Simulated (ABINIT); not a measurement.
Here is an ABINIT 10.8.3 (patched build) calculation.

File run.abi:

```
# Pseudopotentials
pp_dirpath "./"
pseudos "Mo.hgh, C.hgh"

# Structure
acell 5.7750969593 5.7750969592 8.7663579505
rprim
     1.0000000000     0.0000000000     0.0000000000
    -0.5000000000     0.8660254038     0.0000000000
     0.0000000000     0.0000000000     1.0000000000
ntypat 2
znucl 42 6
natom 3
typat 1 1 2
xred
     0.6666666667     0.3333333333     0.7502315700
     0.3333333333     0.6666666667     0.2497684300
     0.0000000000     0.0000000000     0.5000000000

# Plane-wave basis
ecut 45.0

# k points
kptopt 1
ngkpt 8 8 4
nshiftk 1
shiftk 0.0 0.0 0.0

# Exchange and correlation
ixc 7

# Bands and occupations
nband 12
occopt 3
tsmear 0.00183747

# SCF cycle
nstep 100
tolvrs 1.0e-10

# Output
iomode 3
prtwf 0
prtden 0
prteig 0
prtebands 0
enunit 1
```

Potentials or basis: HGH LDA.

Launch:

```sh
$ abinit run.abi > log 2>&1
```

(1) Predict the largest force.

(2) Predict the band gap on the k mesh.

## Answers

(1) 0.110 eV/Å.

(2) none (metal or under the smearing width).

Caveat: HGH potentials are hard and often keep d shells in the core, so these values are rough.

Run time: a run of the LDA single point behind this (3 atoms in its input) took 51 s of wall time on one thread of Arm Neoverse V1. The host was shared with other jobs, which can slow a run.
